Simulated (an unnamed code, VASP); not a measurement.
# SiC (Moissanite) in two plane-wave programs

Wanted: the spread between two codes on one cell, functional and k mesh. The cell is taken from a series of runs on this material, whose earlier steps may have relaxed, scaled, displaced or heated it; both programs get it as it stands.

Calculated with the unnamed code; plane waves, with VASP 6.6.1 beside it; PBEsol.

**1. Starting point**

It takes space group P6_3mc (No. 186, hexagonal). Conventional cell: a = 3.076 Å, b = 3.076 Å, c = 5.048 Å, α = 90.00°, β = 90.00°, γ = 120.00°. Nearest to Si lie 4 C at 1.87 to 1.94 Å. Nearest to C lie 4 Si at 1.87 to 1.94 Å. Farther neighbours are not listed.

**2. VASP: single point, PBEsol**

A single point takes one fixed geometry, so differences don't come from the geometry; what else differs is listed under the comparison.

Lines of VASP's logs that name or quote its potential files are left out.

INCAR

```
SYSTEM = SiC
PREC = Accurate
ENCUT = 520
EDIFF = 1E-06
NELM = 120
ISMEAR = 0
SIGMA = 0.01
LREAL = .FALSE.
ALGO = Normal
GGA = PS
NBANDS = 14
LORBIT = 11
LWAVE = .FALSE.
LCHARG = .FALSE.
ISIF = 2
LASPH = .TRUE.
GGA_COMPAT = .FALSE.
EFERMI = MIDGAP
```

POSCAR

```
SiC
1.0
    3.0760000000      0.0000000000      0.0000000000
   -1.5380000000      2.6638941420      0.0000000000
    0.0000000000      0.0000000000      5.0480000000
Si C
2 2
Direct
    0.6666666666      0.3333333332      0.5000000000
    0.3333333332      0.6666666666      0.0000000000
    0.6666666666      0.3333333332      0.8850000000
    0.3333333332      0.6666666666      0.3850000000
```

KPOINTS

```
Automatic mesh
0
Gamma
8 8 5
0 0 0
```

PAW data sets: Si and C (PBE family, release 64).

Launch:

```console
mpirun -np 1 vasp_std
```

Numbers of over 12 decimals in the logs are rounded to 6 here.

What it wrote:

```text
[banner, memory and clock lines left out]
running    1 mpi-ranks, on    1 nodes
 distrk:  each k-point on    1 cores,    1 groups
 distr:  one band on    1 cores,    1 groups

 POSCAR found type information on POSCAR SiC
 POSCAR found :  2 types and       4 ions
|                                                                             |
|               ----> ADVICE to this user running VASP <----                  |
|                                                                             |
|     You enforced a specific xc type in the INCAR file but a different       |
|     [... a line on the potential file left out ...]
|     I HOPE YOU KNOW WHAT YOU ARE DOING!                                     |
|                                                                             |

 LDA part: xc-table for (Slater+PW92), standard interpolation
 POSCAR, INCAR and KPOINTS ok, starting setup
 FFT: planning ... GRIDC
 FFT: planning ... GRID_SOFT
 FFT: planning ... GRID
 WAVECAR not read
 entering main loop
       N       E                     dE             d eps       ncg     rms          rms(c)
DAV:   1     0.267350934696E+02    0.26735E+02   -0.72117E+03   840   0.102E+03
DAV:   2    -0.327068077555E+02   -0.59442E+02   -0.53406E+02  1186   0.172E+02
DAV:   3    -0.353892818481E+02   -0.26825E+01   -0.26682E+01  1152   0.342E+01
DAV:   4    -0.354131687851E+02   -0.23887E-01   -0.23882E-01   930   0.394E+00
DAV:   5    -0.354134740838E+02   -0.30530E-03   -0.30526E-03  1164   0.416E-01    0.124E+01
DAV:   6    -0.319302105078E+02    0.34833E+01   -0.78894E+00  1050   0.172E+01    0.570E+00
DAV:   7    -0.318155346329E+02    0.11468E+00   -0.10015E+00  1152   0.619E+00    0.241E+00
DAV:   8    -0.317876607835E+02    0.27874E-01   -0.55647E-02  1008   0.154E+00    0.571E-01
DAV:   9    -0.317846472661E+02    0.30135E-02   -0.72731E-03  1068   0.582E-01    0.120E-01
DAV:  10    -0.317847761152E+02   -0.12885E-03   -0.55995E-04  1032   0.158E-01    0.531E-02
DAV:  11    -0.317847802269E+02   -0.41117E-05   -0.37601E-05  1056   0.482E-02    0.115E-02
DAV:  12    -0.317847803227E+02   -0.95811E-07   -0.24532E-06  1038   0.110E-02
   1 F= -.31784780E+02 E0= -.31784780E+02  d E =0.000000E+00
```

OUTCAR, selected parts (step 2):

```text
ion  position               nearest neighbor table
   1  0.667  0.333  0.500-   4 1.87   4 1.87   4 1.87   3 1.94   2 3.09   2 3.09   2 3.09   2 3.09
                             2 3.09   2 3.09
   2  0.333  0.667  0.000-   3 1.87   3 1.87   3 1.87   4 1.94   1 3.09   1 3.09   1 3.09   1 3.09
                             1 3.09   1 3.09
   3  0.667  0.333  0.885-   2 1.87   2 1.87   2 1.87   1 1.94
   4  0.333  0.667  0.385-   1 1.87   1 1.87   1 1.87   2 1.94

  LATTYP: Found a hexagonal cell.
 ALAT       =     3.0760000000
 C/A-ratio  =     1.6410923277

 Subroutine GETGRP returns: Found 12 space group operations
 (whereof  6 operations were pure point group operations)

The static configuration has the point symmetry C_3v.
 The point group associated with its full space group is C_6v.

 Found     30 irreducible k-points:

   k-points           NKPTS =     30   k-points in BZ     NKDIM =     30   number of bands    NBANDS=     14

   dimension x,y,z NGX =    24 NGY =   24 NGZ =   40
   dimension x,y,z NGXF=    48 NGYF=   48 NGZF=   80

   ENCUT  =  520.0 eV  38.22 Ry    6.18 a.u.   5.72  5.72  9.39*2*pi/ulx,y,z

   NELECT =      16.0000    total number of electrons

 k-points in reciprocal lattice and weights: Automatic mesh
   0.00000000  0.00000000  0.00000000       0.003
   0.12500000  0.00000000  0.00000000       0.019
   0.25000000  0.00000000  0.00000000       0.019
   0.37500000  0.00000000  0.00000000       0.019
   0.50000000  0.00000000  0.00000000       0.009
   0.12500000  0.12500000  0.00000000       0.019
   0.25000000  0.12500000  0.00000000       0.038
   0.37500000  0.12500000  0.00000000       0.038
   0.25000000  0.25000000  0.00000000       0.019
[...]
0.25000000  0.25000000  0.40000000       0.038
   0.37500000  0.25000000  0.40000000       0.038

 average (electrostatic) potential at core
       1 -80.1218       2 -80.1218       3 -44.9303       4 -44.9303

 E-fermi :   9.5666

 k-point     1 :       0.0000    0.0000    0.0000
  band No.  band energies     occupation
    ...
      4       6.7985      2.00000
      5       6.7985      2.00000
      6       8.0845      2.00000
      7       8.0845      2.00000
      8       8.3554      2.00000
      9      12.9236      0.00000
     10      14.3272      0.00000
     11      14.7904      0.00000
     12      14.7904      0.00000
     13      15.8428      0.00000
    ...

 k-point     2 :       0.1250    0.0000    0.0000
  band No.  band energies     occupation
    ...
      4       5.4194      2.00000
      5       6.3661      2.00000
      6       7.1319      2.00000
      7       7.9193      2.00000
      8       8.1568      2.00000
      9      13.3173      0.00000
     10      14.5089      0.00000
     11      14.9605      0.00000
     12      15.3670      0.00000
     13      15.7767      0.00000
    ...

 k-point     3 :       0.2500    0.0000    0.0000
  band No.  band energies     occupation
    ...
      4       2.9871      2.00000
      5       5.1369      2.00000
      6       5.5924      2.00000
      7       7.4199      2.00000
      8       7.4639      2.00000
      9      12.1391      0.00000
     10      13.9751      0.00000
     11      15.2914      0.00000
     12      15.9897      0.00000
     13      16.2502      0.00000
    ...

  Total        0.5859432      0.5859432     -0.6957002      0.0000000     -0.0000000      0.0000000
  in kB       22.6956940     22.6956940    -26.9469767      0.0000000     -0.0000000      0.0000000
  external PRESSURE =       6.1481371 kB  Pullay stress =       0.0000000 kB

  energy-cutoff  :      520.00
  volume of cell :       41.36
      direct lattice vectors                 reciprocal lattice vectors
     3.076000000  0.000000000  0.000000000     0.325097529  0.187695146  0.000000000
    -1.538000000  2.663894142  0.000000000     0.000000000  0.375390292  0.000000000
     0.000000000  0.000000000  5.048000000     0.000000000  0.000000000  0.198098257

 POSITION                                       TOTAL-FORCE (eV/Angst)
 -----------------------------------------------------------------------------------
      1.53800      0.88796      2.52400        -0.000000     -0.000000      0.750358
     -0.00000      1.77593      0.00000         0.000000      0.000000      0.750358
      1.53800      0.88796      4.46748         0.000000     -0.000000     -0.750358
     -0.00000      1.77593      1.94348        -0.000000      0.000000     -0.750358
 -----------------------------------------------------------------------------------
    total drift:                                0.000000      0.000000     -0.000361

  FREE ENERGIE OF THE ION-ELECTRON SYSTEM (eV)
  ---------------------------------------------------
  free  energy   TOTEN  =       -31.7847803227 eV

  energy  without entropy=      -31.7847803227  energy(sigma->0) =      -31.78478032

 total charge
# of ion       s       p       d       tot
------------------------------------------
    1        0.710   0.969   0.000   1.679
    2        0.710   0.969   0.000   1.679
    3        0.834   1.703   0.000   2.537
    4        0.834   1.703   0.000   2.537
--------------------------------------------------
tot          3.086   5.344   0.000   8.430

[... 3 further parts left out ...]
```

The run ends at a pressure of 0.61 GPa, with forces up to 0.75 eV/Å.

**3. The unnamed code: single point, PBEsol**

The unnamed code runs on its default PAW (the set named soft_2) files.

The same cell, functional and mesh now go to the unnamed code, which takes its cutoff from its data sets.

input.yaml

```yaml
crystal:
  lattice:
    - [3.076, 0.0, 0.0]
    - [-1.538, 2.663894142, 0.0]
    - [0.0, 0.0, 5.048]
  atoms:
    - { symbol: Si, position: [0.6666666667, 0.3333333333, 0.5] }
    - { symbol: Si, position: [0.3333333333, 0.6666666667, 0.0] }
    - { symbol: C, position: [0.6666666667, 0.3333333333, 0.885] }
    - { symbol: C, position: [0.3333333333, 0.6666666667, 0.385] }
kpoints:
  mp_grid: { grid: [8, 8, 5] }
scf:
  occupations: { method: fixed }
hamiltonian:
  xc: pbesol
  pseudopotentials: { kind: paw }
output:
  optics:
    e_range: [0, 20]
    de: 0.05
    sigma: 0.1
    nscf_kmesh: { grid: [12, 12, 6] }
    bands: { spectra_wanted_up_to: 20 }
```

Launch:

```console
dft run input.yaml --threads 4 --pin off --max-ram 8192MiB --backend cpu --events-out ev --progress --plain --runs-dir out
```

What it wrote:

```text
Engine: dft, aarch64-unknown-linux-gnu
Pseudopotentials: kind: paw
Pseudopotential: Si, paw, valence charge 4, recommended cutoff 420 eV (normal), Si.paw
Pseudopotential: C, paw, valence charge 4, recommended cutoff 420 eV (normal), C.paw
Functional definition: PBEsol
  exchange = pbesol_x
  correlation = pbesol_c
Crystal: 4 atoms, lattice volume = 41.364 Å³
Basis set: ecut = 420 eV, 785 PW (Γ)
Bands: 12, of which v1, the nominal top of the filled ones, is band 8 counted from 1 (7 counted from 0)
Symmetry: 12 space group operations
Space group: P63mc (ITA 186), of the structure as read, at distance tolerance 3.5e-5 Å
k-points: 30 of 320 (time reversal used)
Non-local potential: Si, projectors of the file, l = 0: 2, l = 1: 2, l = 2: 2
Non-local potential: C, projectors of the file, l = 0: 2, l = 1: 2, l = 2: 1
PAW form: soft (Blöchl's): semilocal exchange-correlation on the pseudo side does not see the compensation charge
PAW frozen core: Si, regenerated for the run's functional, and the local potential with it (the file was generated under x = pbe(κ = 0.804, μ = 0.219515), c = pbe(β = 0.066725))
PAW frozen core: C, regenerated for the run's functional, and the local potential with it (the file was generated under x = pbe(κ = 0.804, μ = 0.219515), c = pbe(β = 0.066725))
PAW one-centre angular grid: Si, 110 points (default); XC on 64 Gauss nodes
PAW one-centre angular grid: C, 110 points (default); XC on 64 Gauss nodes
Initial density: superposition of atomic densities (neutral atoms: chi_scale 0, normalization atom), corrected by the library's trained network
Initial wavefunctions: pseudopotential atomic-orbital guess
Functional: x = pbesol(κ = 0.804, μ = 0.123457), c = pbesol(β = 0.046)
SCF iter   1: F=—  HF=-1737.377656 eV  |F-HF|=—  |Δ(HF+E_count)|=         —  Δρ=8.35e-3  dr2=3.53e-2  ethr=1.77e-3  ⟨swp⟩=4.4  Hψ=2083  notcnv=0  defer=58
preconditioner: auto → none  [insulator: Δε(μ)=2.317 eV  Ē_g=11.801 eV  n_scr=2 (ndim 8)  ℏωp=23.1 eV  f_vac=0.000  ε∞_Penn≈4.8]
SCF iter   2: F=—  HF=-1737.367868 eV  |F-HF|=—  |Δ(HF+E_count)|=   9.79e-3  Δρ=2.38e-3  dr2=1.87e-3  ethr=2.20e-4  ⟨swp⟩=2.7  Hψ=860  notcnv=0  defer=59
SCF iter   3: F=—  HF=-1737.367354 eV  |F-HF|=—  |Δ(HF+E_count)|=   5.14e-4  Δρ=7.57e-4  dr2=1.71e-4  ethr=1.17e-5  ⟨swp⟩=2.0  Hψ=616  notcnv=0  defer=59
SCF iter   4: F=—  HF=-1737.367348 eV  |F-HF|=—  |Δ(HF+E_count)|=   5.71e-6  Δρ=1.09e-4  dr2=2.44e-6  ethr=1.07e-6  ⟨swp⟩=2.0  Hψ=598  notcnv=0  defer=3
SCF iter   5: F=—  HF=-1737.367349 eV  |F-HF|=—  |Δ(HF+E_count)|=   7.23e-7  Δρ=9.57e-6  dr2=3.62e-8  ethr=1.53e-8  ⟨swp⟩=2.0  Hψ=599  notcnv=0
SCF iter   6: F=—  HF=-1737.367349 eV  |F-HF|=—  |Δ(HF+E_count)|=   8.57e-8  Δρ=2.64e-6  dr2=2.02e-9  ethr=2.26e-10  ⟨swp⟩=2.8  Hψ=606  notcnv=0
SCF iter   7: F=—  HF=-1737.367349 eV  |F-HF|=—  |Δ(HF+E_count)|=  2.10e-10  Δρ=3.59e-7  dr2=3.47e-11  ethr=1.26e-11  ⟨swp⟩=2.6  Hψ=622  notcnv=0
SCF iter   8: F=-1737.367349 eV  HF=-1737.367349 eV  |F-HF|=6.82e-13  |Δ(HF+E_count)|=  1.46e-11  Δρ=2.08e-8  dr2=1.77e-13  ethr=1.00e-12  ⟨swp⟩=2.9  Hψ=954  notcnv=0
SCF 1 converged in 8 iterations: F = -1737.367349 eV  dr2 = 1.77e-13
  greatest PAW one-centre occupation: 0.643 electrons in one spin orbital (limit 2), on the C atom at site 2 (counted from 0), in its partial waves of l = 0
NSCF: frozen V_eff on 76 k-points
output.optics: what the bands over the 31 summed would add to eps1, eps2 and the energy-loss function is held between a lower and an upper bound (8 Lanczos steps). eps1, eps2 and their loss function (loss_summed_bands) are given on every row as the summed bands alone make them. Along an axis, on a row where the two bounds hold the loss function to about 1 % of the greater of itself and 0.5 % of |1/eps|, its cell (loss_completed) is given, with the completed eps1 and eps2 that it is formed of (a cell that is left empty reads nan in the table and null in the record). The two bounds hold it so along every axis on all 401 rows up to 20.000 eV. [rest of the remark cut]
SCF converged after 8 iterations
Free energy (F): -1737.367349 eV
Harris-Foulkes:  -1737.367349 eV  (|F-HF|=6.82e-13)
Internal energy: -1737.367349 eV  (E = F + TS)
E sigma→0 (E₀):  -1737.367349 eV
Fermi energy:    9.719217 eV
--- Per-component energies (eV) ---
  E_band       = 56.226657
  E_kinetic    = 270.820481
  E_local      = -209.809503  (includes V_loc(G=0)·N_el)
  E_nonlocal   = 103.960063
  E_hartree    = 64.151163
  E_xc         = -209.347727
  E_vxc        = -218.435479  (∫ρ·V_xc dr)
  E_paw        = -1188.676294  (= ΣΔE_a)
  E_vpaw       = -18.611260  (= ΣTr[D̂ρ^β])
  E_aug_tail   = 0.000028  (compensation charges beyond the density's cutoff)
  E_ewald      = -568.570884
  E_core_change = 0.105322  (= ΣΔE_core)
  E_smearing   = -0.000000  (= −TS)
  E_closure    = 0.000000  (closes the sum)
  Σ components = -1737.367349   (vs F -1737.367349, Δ=0.00e0)
--- Band table (eV; the first three rows and the last of 30) ---
  k-point 0: bands = [... 4 lower, 8.1601, 9.4460, 9.4460, 9.7192, 14.2790, 15.6747, 16.1538, 16.1538]
  k-point 1: bands = [... 4 lower, 8.2668, 8.6385, 9.3044, 9.3044, 14.4580, 16.2217, 16.2217, 16.4744]
  k-point 2: bands = [... 4 lower, 8.5600, 8.5600, 8.9548, 8.9548, 14.9824, 15.7969, 16.5353, 16.5353]
  k-point 29: bands = [... 4 lower, 3.8534, 4.6305, 7.4710, 7.9091, 13.9745, 14.7984, 15.2884, 16.3766]
```

Run time: 21 s. Hardware: 4 threads of Arm Neoverse V1, shared host; peak memory 0.68 GiB.

**4. Differences**

Known differences besides the potentials themselves: fixed occupations in the unnamed code, narrow Gaussian smearing in VASP; the cutoff is 420 eV in the unnamed code and 520 eV in VASP; the unnamed code makes its cores anew for this functional, VASP keeps those of its PBE data sets. Total energies have different zeros and are not compared.

The two programs side by side:

```
              quantity  unnamed  VASP  difference
gap on the k mesh (eV)   2.431  2.422      +0.008
```

A gap on the mesh is an upper bound, since the band edges may lie between its points.

**5. Results**

```
difference in gap on the k mesh (single point, PBEsol) : 0.0084 eV
```

In words: The difference in gap on the k mesh is 0.0084 eV (single point, PBEsol), within the 0.08 eV picked in this series as the mark of a large difference. Such differences can come from data sets, numerical settings and the points named under the comparisons, not from the functional's error against experiment.

[Lines on the potential files, build, host, timing and source positions are cut from VASP's logs without a mark.]

[Logs are printed without paths, hosts, clocks, repeated set-up lines and the standing remarks that a program may print on its own settings, such as how far it seeks lower states.]

[Hosts, paths, dates, database ids (printed as entryN), source tags and the programs' standing remarks are cut or masked in the printed files.]

[VASP runs that did not converge can be left out without a line of their own.]
